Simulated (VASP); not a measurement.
Here is a VASP 6.6.1 calculation.

File INCAR:

```
SYSTEM = ZnCdS2
ALGO = Fast ; EDIFF = 1E-7
ENCUT = 520 ; GGA = PE
ISIF = 2 ; ISMEAR = 0
LASPH = .True. ; LCHARG = .False.
LREAL = .False. ; LWAVE = .False.
NBANDS = 26 ; NELM = 100
PREC = Accurate ; SIGMA = 0.02
```

Contents of KPOINTS:

```
k-points
0
Gamma
  9 9 4
  0 0 0
```

File POSCAR:

```
ZnCdS2
1.0
    4.0148124365      0.0000000000      0.0000000000
   -2.0074062183      3.4769295615      0.0000000000
    0.0000000000      0.0000000000      6.0404775110
Zn Cd S
1 1 2
Direct
    0.0000000000      0.0000000000      0.9755887636
    0.3333333300      0.6666666700      0.5043543305
    0.3333333300      0.6666666700      0.9048184173
    0.0000000000      0.0000000000      0.3672384887
```

Potentials or basis: VASP PAW PBE potentials, release 64 (Zn, Cd, S).

The run is started by

```sh
$ cat potpaw_PBE.64/Zn/POTCAR potpaw_PBE.64/Cd/POTCAR potpaw_PBE.64/S/POTCAR > POTCAR
$ mpirun -np 1 vasp_std > vasp.out
```

Question: What does it give for the pressure?

Answer: 6.6 GPa.

Question: Predict the largest force.

Answer: 0.586 eV/Å.

Stress tensor (GPa, compression positive):
```
 4.60  0.00  0.00
 0.00  4.60  0.00
 0.00  0.00 10.66
```

Timing: the PBE single point behind this (4 atoms in its input) took 55 s (wall time) on one MPI rank of Intel Xeon 6975P-C (Granite Rapids). The host was shared with other jobs, which can slow a run.
